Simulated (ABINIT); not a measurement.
PtS:

```xyz
4
Lattice="3.4945 0.0000 0.0000 0.0000 3.4945 0.0000 0.0000 0.0000 6.1163" Properties=species:S:1:pos:R:3 pbc="T T T"
Pt    0.0000    1.7472    0.0000
Pt    1.7472    0.0000    3.0581
S     0.0000    0.0000    1.5291
S     0.0000    0.0000    4.5872
```

The cell comes from a database or a generator and needn't be the stable form of this composition.

Program: ABINIT 10.8.3 (patched build). Alike in all runs: task band structure; no spin polarisation; cell as given; k mesh 8 × 8 × 5; smearing fermi-dirac 0.05 eV.

Q: Order these runs on this cell by their pressure, lowest first.
A. level PBEsol; potentials or basis JTH PAW PBE v2.0; cutoff (eV) 544; fine-grid cutoff 1088.46 eV
B. level LDA; potentials or basis JTH PAW LDA v2.0; cutoff (eV) 544; fine-grid cutoff 1088.46 eV
C. level r2SCAN; potentials or basis JTH PAW PBE v2.0; cutoff (eV) 653; fine-grid cutoff 1251.72 eV

A: B (-5.5 GPa), A (-1.8 GPa), C (0.7 GPa).

Caveats: the atomic spheres overlap; the PAW data sets were made with another functional, which shifts forces and pressure a little (some runs).

Runs at the PBE level aren't shown here.

Wall times with 4 atoms in the input: LDA band structure, 2.1 min; PBEsol band structure, 2.3 min; r2SCAN band structure, 7.7 min. They ran on one thread of Intel Xeon 6975P-C (Granite Rapids). Launch command: `abinit run.abi > log 2>&1`. The times give a sense of scale, and aren't a controlled comparison. The hosts were shared with other jobs, which can slow a run.
